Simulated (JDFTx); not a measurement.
Crystal: MnPt.

```
CELL_PARAMETERS angstrom
2.83000 0.00000 0.00000
0.00000 2.83000 0.00000
0.00000 0.00000 3.66000
ATOMIC_POSITIONS crystal
Pt 0.50000 0.50000 0.50000
Mn 0.00000 0.00000 0.00000
```

Below is the output of JDFTx 1.7.0 (patched build) for this cell. Logs are shortened: lines on timing, memory, paths and dates and some standing lists are left out, and cuts for length are marked.

```text
*************** JDFTx 1.7.0 (patched build) ***************

Input parsed successfully to the following command list (including defaults):
[... the input with its defaults ...]

---------- Setting up symmetries ----------

Found 16 point-group symmetries of the bravais lattice
Found 16 space-group symmetries with basis
Applied RMS atom displacement 0 bohrs to make symmetries exact.

---------- Initializing the Grid ----------
R =
[      5.34792            0            0  ]
[            0      5.34792            0  ]
[            0            0       6.9164  ]
unit cell volume = 197.811
G =
[    1.17488          0          0  ]
[          0    1.17488          0  ]
[          0          0   0.908448  ]
Minimum fftbox size, Smin = [  48  48  64  ]
Chosen fftbox size, S = [  48  48  64  ]

---------- Initializing tighter grid for wavefunction operations ----------
R =
[      5.34792            0            0  ]
[            0      5.34792            0  ]
[            0            0       6.9164  ]
unit cell volume = 197.811
G =
[    1.17488          0          0  ]
[          0    1.17488          0  ]
[          0          0   0.908448  ]
Minimum fftbox size, Smin = [  36  36  44  ]
Chosen fftbox size, S = [  36  36  48  ]

---------- Exchange Correlation functional ----------
Initalized PBE GGA exchange.
Initalized PBE GGA correlation.

---------- Setting up pseudopotentials ----------
Width of ionic core gaussian charges (only for fluid interactions / plotting) set to 0

Reading pseudopotential file 'pseudo/Pt.upf':
  'Pt' pseudopotential, 'PBE' functional
  Generated using ONCVPSP code by D. R. Hamann
  18 valence electrons, 4 orbitals, 8 projectors, 1001 radial grid points, with lMax = 3
    5S    l: 0   occupation:  2.0   eigenvalue: -3.741794
[... 56 lines left out ...]
SCF: Cycle:  1   F: -225.098651054834619   dF: -2.753e-03   |Residual|: 2.672e-02   |deigs|: 1.197e-02
	FillingsUpdate:  mu: +0.718260800  nElectrons: 33.000000  magneticMoment: [ Abs: 4.31251  Tot: +4.21399 ]
SCF: Cycle:  2   F: -225.098849751431430   dF: -1.987e-04   |Residual|: 1.372e-02   |deigs|: 2.460e-03
	FillingsUpdate:  mu: +0.717611505  nElectrons: 33.000000  magneticMoment: [ Abs: 4.33164  Tot: +4.22980 ]
SCF: Cycle:  3   F: -225.098860201167327   dF: -1.045e-05   |Residual|: 9.279e-03   |deigs|: 1.984e-03
	FillingsUpdate:  mu: +0.718101059  nElectrons: 33.000000  magneticMoment: [ Abs: 4.34236  Tot: +4.23679 ]
SCF: Cycle:  4   F: -225.099041302400934   dF: -1.811e-04   |Residual|: 2.747e-03   |deigs|: 1.156e-03
	FillingsUpdate:  mu: +0.717976573  nElectrons: 33.000000  magneticMoment: [ Abs: 4.34608  Tot: +4.24161 ]
SCF: Cycle:  5   F: -225.099047778931578   dF: -6.477e-06   |Residual|: 7.575e-04   |deigs|: 2.265e-04
	FillingsUpdate:  mu: +0.717935820  nElectrons: 33.000000  magneticMoment: [ Abs: 4.34557  Tot: +4.24196 ]
SCF: Cycle:  6   F: -225.099047871347608   dF: -9.242e-08   |Residual|: 2.968e-04   |deigs|: 6.811e-05
	FillingsUpdate:  mu: +0.717940692  nElectrons: 33.000000  magneticMoment: [ Abs: 4.34548  Tot: +4.24176 ]
SCF: Cycle:  7   F: -225.099047893245256   dF: -2.190e-08   |Residual|: 1.147e-04   |deigs|: 4.132e-05
	FillingsUpdate:  mu: +0.717946252  nElectrons: 33.000000  magneticMoment: [ Abs: 4.34550  Tot: +4.24160 ]
SCF: Cycle:  8   F: -225.099047900012465   dF: -6.767e-09   |Residual|: 2.820e-05   |deigs|: 3.718e-05
	FillingsUpdate:  mu: +0.717945780  nElectrons: 33.000000  magneticMoment: [ Abs: 4.34550  Tot: +4.24158 ]
SCF: Cycle:  9   F: -225.099047901042070   dF: -1.030e-09   |Residual|: 1.118e-05   |deigs|: 2.901e-05
	FillingsUpdate:  mu: +0.717945488  nElectrons: 33.000000  magneticMoment: [ Abs: 4.34548  Tot: +4.24158 ]
SCF: Cycle: 10   F: -225.099047901415076   dF: -3.730e-10   |Residual|: 3.448e-06   |deigs|: 4.415e-05
	FillingsUpdate:  mu: +0.717945655  nElectrons: 33.000000  magneticMoment: [ Abs: 4.34548  Tot: +4.24158 ]
SCF: Cycle: 11   F: -225.099047901527541   dF: -1.125e-10   |Residual|: 1.788e-06   |deigs|: 2.597e-05
SCF: Converged (|Delta E|<1.000000e-09 for 2 iters).

Setting wave functions to eigenvectors of Hamiltonian
Converging empty states (this may take a while): |deigs|: 2.512e-04

# Stress tensor in Cartesian coordinates [Eh/a0^3]:
[  -0.00025178            0            0  ]
[            0  -0.00025178            0  ]
[            0            0  -5.6491e-05  ]

# Ionic positions in lattice coordinates:
ion Pt   0.500000000000000   0.500000000000000   0.500000000000000 1
ion Mn   0.000000000000000   0.000000000000000   0.000000000000000 1

# Forces in Cartesian coordinates:
force Pt  -0.000000000000000   0.000000000000000   0.000000000000000 1
force Mn  -0.000000000000000   0.000000000000000   0.000000000000000 1

# Energy components:
   Eewald =     -170.7574064257848363
       EH =       46.4379800620376741
     Eloc =     -159.5014798533065346
      Enl =        0.6889788143603462
      Exc =      -42.1568126971550328
 Exc_core =       14.4382353403292463
       KE =       85.7518426408636287
-------------------------------------
     Etot =     -225.0986621186555112
       TS =        0.0003857828720197
-------------------------------------
        F =     -225.0990479015275412

IonicMinimize: Iter:   0  F: -225.099047901527541  |grad|_K:  8.763e-43
IonicMinimize: Converged (|grad|_K<1.000000e-04).

#--- Lowdin population analysis ---
# oxidation-state Pt -0.144
# magnetic-moments Pt +0.324
# oxidation-state Mn +0.511
# magnetic-moments Mn +3.986

Dumping 'run.eigStats' ...
	eMin: -2.905609 at state 0 ( [ +0.000000 +0.000000 +0.000000 ] spin 1 )
	HOMO: +0.717681 at state 86 ( [ +0.111111 +0.222222 +0.285714 ] spin -1 )
	mu  : +0.717946
	LUMO: +0.718675 at state 42 ( [ +0.222222 +0.333333 +0.285714 ] spin 1 )
	eMax: +1.463782 at state 86 ( [ +0.111111 +0.222222 +0.285714 ] spin -1 )
	HOMO-LUMO gap: +0.000994
	Optical gap  : +0.010624 at state 52 ( [ +0.333333 +0.444444 +0.000000 ] spin 1 )
Done!
```

**Question.** Write the input and the command behind it.

**Answer.** Single point with PBE, collinear spin, ferromagnetic start. The files as run (others can give the same):

MnPt.in
```
lattice \
    5.3479249327     0.0000000000     0.0000000000 \
    0.0000000000     5.3479249327     0.0000000000 \
    0.0000000000     0.0000000000     6.9163976161
coords-type Lattice
ion Pt     0.5000000000     0.5000000000     0.5000000000 1
ion Mn     0.0000000000     0.0000000000     0.0000000000 1

ion-species pseudo/Pt.upf
ion-species pseudo/Mn.upf
elec-cutoff 48 384
elec-ex-corr gga-PBE
kpoint-folding 9 9 7
elec-smearing Fermi 0.0018374661
elec-n-bands 26
spintype z-spin
initial-magnetic-moments Mn 4
elec-initial-magnetization 4 no
electronic-SCF nIterations 100 energyDiffThreshold 1e-09
electronic-minimize nIterations 30 energyDiffThreshold 1e-7
converge-empty-states yes
forces-output-coords Cartesian

dump-name run.$VAR
dump End Ecomponents EigStats BandEigs Kpoints Forces Stress
```

Potentials or basis: PseudoDojo-SR-PBE-0.5-standard.
Run with:
```console
$ jdftx -c 1 -i MnPt.in -o MnPt.out
```

Timing: the PBE single point behind this (2 atoms in its input) took 8.5 min of wall time on one thread of Arm Neoverse V1. The host was shared, so the time is rough.
